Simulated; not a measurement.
Structure from Materials Project entry mp-78 (possibly hypothetical), not relaxed further. The listed cell was then made from it by scaling, straining or moving an atom.

An input for Ge: DFT, r2SCAN, all-electron LAPW, scalar-relativistic.

Command: `dft run input.yaml --threads 1 --pin off --max-ram 2048MiB --backend cpu --events-out ev --progress --plain --runs-dir out` The run took about 80 s on 1 thread of a shared machine.

```yaml
crystal:
  lattice:
    - [-2.5572107439, 2.5572107439, 1.3880337523]
    - [2.5572107439, -2.5572107439, 1.3880337523]
    - [2.5572107439, 2.5572107439, -1.3880337523]
  atoms:
    - { symbol: Ge, position: [0.25, 0.75, 0.5] }
    - { symbol: Ge, position: [0.5, 0.5, 0.0] }
kpoints:
  mp_grid: { grid: [16, 16, 16] }
scf:
  occupations: { method: fermi_dirac, width: 0.05 }
hamiltonian:
  xc: r2scan
  pseudopotentials: { kind: all_electron, lapw: { basis_error: 0.0005 } }
output:
  forces: true
  stress: true
  eigenvalues: true
```

The results part of the log:

```
SCF 1 converged in 8 iterations: F = -114251.661543 eV  dr2 = 7.06e-9
SCF converged after 8 iterations
Free energy (F): -114251.661543 eV
Harris-Foulkes:  -114251.661543 eV  (|F-HF|=1.35e-8)
Internal energy: -114251.656170 eV  (E = F + TS)
E sigma→0 (E₀):  -114251.658856 eV
Entropy (-TS):   -0.005373 eV (-2.687 meV/atom)
Fermi energy:    13.152657 eV
--- Per-component energies (eV) ---
  E_band       = -2018.739492
  E_kinetic    = 116643.007169
  E_xc         = -4362.488285
  E_electrostatic = -226532.175054  (all electrons and nuclei)
  E_smearing   = -0.005373  (= −TS)
  E_closure    = 0.000000  (closes the sum)
  Σ components = -114251.661543   (vs F -114251.661543, Δ=0.00e0)
  Basis errors (estimates in eV, not in F): energy 3.3e-4 per atom: plane waves 3.0e-4 (2.2e-4 summed), levels above the bands 8.5e-78, relativity 6.9e-8, radial functions 2.1e-5, core shells 1.3e-11; eigenvalues (radial functions only) 7.4e-6; not estimated: angular momenta, meshes, grids; target (lapw.basis_error) 5.0e-4; muffin-tin radii Ge 1.325 Å
--- Forces (eV/Å), atoms counted from 1 ---
  atom   1  Ge    -0.00000000     0.00000000    -0.00000000
  atom   2  Ge     0.00000000     0.00000000     0.00000000
  max |Σ_I F_I| component: 0.00e0 eV/Å
--- Stress (GPa, compression-positive) ---
        1.952936       0.000000       0.000000
        0.000000       1.952936      -0.000000
        0.000000      -0.000000       2.730019
  P = ⅓ Tr σ = 2.2120 GPa (22.120 kbar)
--- Band table (eV; the first three rows and the last of 349) ---
  k-point 0: bands = ["-155.6426", "-155.6419", "-100.9977", "-100.9976", "-100.9797", "-100.9797", "-100.9750", "-100.9750", "-12.3560", "-12.3047", "-12.2713", "-12.2710", "-12.1493", "-12.1493", "-12.1429", "-12.1429", "-12.0728", "-12.0009", "-0.9823", "9.0962", "10.5323", "10.5323", "16.8284", "21.2676", "21.2676", "21.8794", "22.1213"]
  k-point 1: bands = ["-155.6426", "-155.6419", "-100.9977", "-100.9976", "-100.9797", "-100.9797", "-100.9751", "-100.9751", "-12.3537", "-12.3052", "-12.2723", "-12.2691", "-12.1503", "-12.1481", "-12.1423", "-12.1421", "-12.0742", "-12.0034", "-0.9362", "8.5378", "10.5831", "10.9906", "17.0589", "20.6053", "21.0218", "22.0759", "22.1795"]
  k-point 2: bands = ["-155.6426", "-155.6420", "-100.9977", "-100.9976", "-100.9795", "-100.9795", "-100.9752", "-100.9752", "-12.3468", "-12.3065", "-12.2762", "-12.2628", "-12.1536", "-12.1447", "-12.1405", "-12.1395", "-12.0785", "-12.0106", "-0.7979", "7.5526", "10.7352", "11.6928", "17.7326", "19.5633", "20.3921", "21.9533", "22.2763"]
  k-point 348: bands = ["-155.6423", "-155.6423", "-100.9977", "-100.9977", "-100.9801", "-100.9801", "-100.9747", "-100.9747", "-12.3117", "-12.3117", "-12.1739", "-12.1739", "-12.1536", "-12.1536", "-12.1466", "-12.1466", "-12.1394", "-12.1394", "3.7907", "3.7907", "6.8279", "6.8279", "19.7598", "19.7598", "25.0329", "25.0329", "29.4051"]
```
